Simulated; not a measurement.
EuAl2Ge2:

```
Eu Ge Al
1.0
     4.21400    0.00000    0.00000
    -2.10700    3.64943    0.00000
     0.00000    0.00000    7.32000
Eu Ge Al
1 2 2
Direct
  0.00000 0.00000 0.00000
  0.66667 0.33333 0.73160
  0.33333 0.66667 0.26840
  0.66667 0.33333 0.36170
  0.33333 0.66667 0.63830
```

| Item | Value |
| --- | --- |
| Program | unnamed code |
| Task | relaxation of cell and atoms |
| Functional | revPBE |
| Potentials or basis | built-in PAW |
| Cutoff | 420 eV (not typed: the program's choice for these potentials) |
| k mesh | 7 × 7 × 4 |
| Occupations | fermi-dirac, width 0.05 eV |
| Spin | collinear spin, ferromagnetic start |
| Starting moments | [7.0, 0.0, 0.0, 0.0, 0.0] μB |

At the start: volume 22.51 Å³/atom.

**Question.** Where does the relaxation end?

**Answer.** It ends after 5 steps and the volume is 22.90 Å³/atom (+1.7 %); space group P-3m1 (No. 164, to 0.05 Å); moment 6.84 μB per cell.

The path:
| step | energy change (eV) | largest force (eV/Å) | volume (Å³) |
| --- | --- | --- | --- |
| 1 | 0.0000 | 0.3678 | 112.57 |
| 2 | -0.0543 | 0.1004 | 113.79 |
| 3 | -0.0597 | 0.0314 | 114.32 |
| 4 | -0.0599 | 0.0084 | 114.50 |
| 5 | -0.0605 | 0.0084 | 114.50 |

Final structure:
```yaml
crystal:
  lattice:
    - [4.28879, 0.00000, 0.00000]
    - [-2.14439, 3.71420, 0.00000]
    - [0.00000, 0.00000, 7.18785]
  atoms:
    - { symbol: Eu, position: [0.00000, 0.00000, 0.00000] }
    - { symbol: Ge, position: [0.66667, 0.33333, 0.73548] }
    - { symbol: Ge, position: [0.33333, 0.66667, 0.26452] }
    - { symbol: Al, position: [0.66667, 0.33333, 0.36906] }
    - { symbol: Al, position: [0.33333, 0.66667, 0.63094] }
```

Caveat: the plane-wave basis is chosen anew once the cell has moved, so the energies of steps on either side of that aren't comparable; without U or exact exchange the f levels are misplaced, which can close gaps and shift moments and volumes; the PAW data sets come from PBE, with cores solved anew for the run's functional, which leaves a small shift of forces and pressure.

Time and hardware: the revPBE cell relaxation behind this (5 atoms in its input) took 43 s of wall time on 2 threads of Intel Xeon Platinum 8175M (Skylake/Cascade Lake), with a peak memory of 0.6 GiB. Command: `dft run input.yaml --threads 2 --pin off --max-ram 5632MiB --backend cpu --events-out ev --progress --plain --runs-dir out`. The host was shared, and the program was a development build.
